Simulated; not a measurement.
How much do the gradients of LiH2ClO depend on the method?

Cell: a computed structure from the Materials Project (it need not be an observed phase), taken as it stands.

Space group Cmcm (No. 63); a = 7.6697, b = 7.8478, c = 7.7083 Å.

| site | Wyckoff | site symmetry | x | y | z |
| --- | --- | --- | --- | --- | --- |
| Li1 | 4b | 2/m.. | 0.5000 | 0.0000 | 0.0000 |
| Li3 | 4c | m2m | 0.5000 | 0.6797 | 0.7500 |
| H | 16h | 1 | 0.3993 | 0.6885 | 0.0697 |
| Cl | 8g | ..m | 0.2563 | 0.0297 | 0.2500 |
| O | 8f | m.. | 0.5000 | 0.2610 | 0.5063 |

One atom of each set is listed; the run and its k-mesh use a cell of 20 atoms with edges of 5.49, 5.49, 7.71 Å.

First run. Level of theory: DFT, PBE, plane waves and PAW, scalar-relativistic, 420 eV cutoff, Γ-centred 4×4×3 k-points, Fermi–Dirac smearing 0.02 eV.

| site | V_zz (10²¹ V/m²) | η |
| --- | --- | --- |
| Li1 | -0.21 | 0.12 |
| Li3 | -0.22 | 0.06 |
| H | 3.24 | 0.13 |
| Cl | -0.79 | 0.96 |
| O | -13.56 | 0.74 |

Second run. The same atoms and settings, except that the functional is r2SCAN and the cutoff is 500 eV.

(1) Given the first result, estimate the second.

## Answers

(1) 

```json
{"site": "Li1", "V_zz": "-0.21", "η": "0.08", "change of V_zz": "0.00"}
{"site": "Li3", "V_zz": "-0.22", "η": "0.06", "change of V_zz": "0.00"}
{"site": "H", "V_zz": "3.16", "η": "0.14", "change of V_zz": "-0.08"}
{"site": "Cl", "V_zz": "-0.67", "η": "0.98", "change of V_zz": "+0.12"}
{"site": "O", "V_zz": "-13.99", "η": "0.74", "change of V_zz": "-0.43"}
```

The largest change of V_zz is on O, from -13.56 to -13.99. In per cent, |V_zz| changes by -3 on H, -16 on Cl, +3 on O (all sites that start above 0.5).

With these PAW files V_zz is typically within 2 to 3 % of all-electron values, but misses above 10 % occur on Li. The lattice is static: at room temperature water may turn and average the couplings of its hydrogen.
For the first run: The largest force is 0.3 eV/Å, so the atoms aren't at the calculated equilibrium and relaxing them would move these values.
For the second run: The largest force is 0.8 eV/Å, so the atoms aren't at the calculated equilibrium and relaxing them would move these values.

Timing: of two timed runs behind this (inputs of 20 atoms), the shorter took 14 s of wall time and the longer 31 s, on one thread of Arm Neoverse V2. Launch command: `dft run input.yaml --threads 1 --pin off --max-ram 2560MiB --backend cpu --events-out ev --progress --plain --runs-dir out`. The hosts were shared, so the times are rough. The program was a development build.
